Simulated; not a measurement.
Runs of the program on ThSb2. It takes space group P4/nmm (No. 129, tetragonal). Conventional cell: a = 4.353 Å, b = 4.353 Å, c = 9.172 Å, α = 90.00°, β = 90.00°, γ = 90.00°. Around Th (site symmetry 4mm) lie 9 Sb at 3.18 to 3.33 Å. Sb (site symmetry 4mm) has 5 Th at 3.18 to 3.32 Å as nearest neighbours. Sb (site symmetry -4m2) is surrounded by 4 Sb at 3.08 Å and 4 Th at 3.33 Å.

| task | level | potentials or basis | spin | U | cell | k mesh | cutoff (eV) | smearing | hubbard projectors | points for each segment of the path | double counting | method | other keys | mesh quality | gap on the mesh (eV) | pressure (GPa) | largest force (eV/Å) |
| --- | --- | --- | --- | --- | --- | --- | --- | --- | --- | --- | --- | --- | --- | --- | --- | --- | --- |
| band structure | r2SCAN+D3(BJ)+U | built-in PAW polarizable | off | Th f U = 7 eV | as given | 6 × 6 × 3 | 600 | methfessel-paxton 0.1 eV | all-electron-ortho-atomic | 14 | fll (the default) | - | basis.ecutwfc = 600 eV; scf.eigensolver.kind = davidson | not flagged | none | (b) | 0.58 |
| phonons | RPBE+D3(BJ) | built-in PAW | off | - | as given | 4 × 4 × 2 | 420 | fermi-dirac 0.05 eV | - | - | - | fd | - | coarse | none | - | 0.23 |
| density of states | LDA+U | built-in PAW | SOC, no magnetisation | Th f U = 6.0 eV | as given | 6 × 6 × 3 | 420 | gaussian 0.005 eV | ortho-atomic (the default) | - | amf | - | hamiltonian.hubbard = {"sites": [{"species": "Th", "l": "f", "u_eff":  | not flagged | none | (a) | 0.21 |
| relaxation of cell and atoms | r2SCAN+D3(BJ) | NC with PseudoDojo standard (PBE files) | off | - | relaxed | 6 × 6 × 3 | 1088 | cold 0.05 eV | - | - | - | - | - | not flagged | - | 0.0 | 0.01 |

Question: Fill in the values left out.

Answer: (a) -2.4; (b) 4.0.

Caveats: some runs use coarse meshes; the magnetic or orbital state may not be the lowest (some runs); spin-orbit coupling is left out, which moves the levels of the heavy elements (some runs); the PAW data sets come from PBE, with cores solved anew for the run's functional, which leaves a small shift of forces and pressure (some runs); U without spin polarisation on a metal has little footing (some runs); pairwise dispersion overbinds metals, which lowers pressure and volume (some runs); the U is typed as a test and isn't derived for this compound (some runs); the dispersion damping was fitted for another functional or another form of the correction (some runs).

A k mesh can miss the band edges, and rows without SOC leave out spin-orbit coupling on Sb, Th.

A gap of «none» marks a metal or a gap under the smearing width.

The runs don't all hold the same shells in valence.

Runs at the PBE level aren't shown here.

Timing: 4 timed runs behind this took 32 s to 6.2 min of wall time each, on 2 threads of Arm Neoverse V1. For example: RPBE+D3(BJ) phonon run, 32 s; r2SCAN+D3(BJ)+U band structure (6 atoms), 1.9 min; r2SCAN+D3(BJ) cell relaxation (6 atoms), 6.2 min. Launch command: `dft run input.yaml --threads 2 --pin off --max-ram 5120MiB --backend cpu --events-out ev --progress --plain --runs-dir out`. The times give a sense of scale, and aren't a controlled comparison. The hosts were shared with other jobs. The program was a development build.
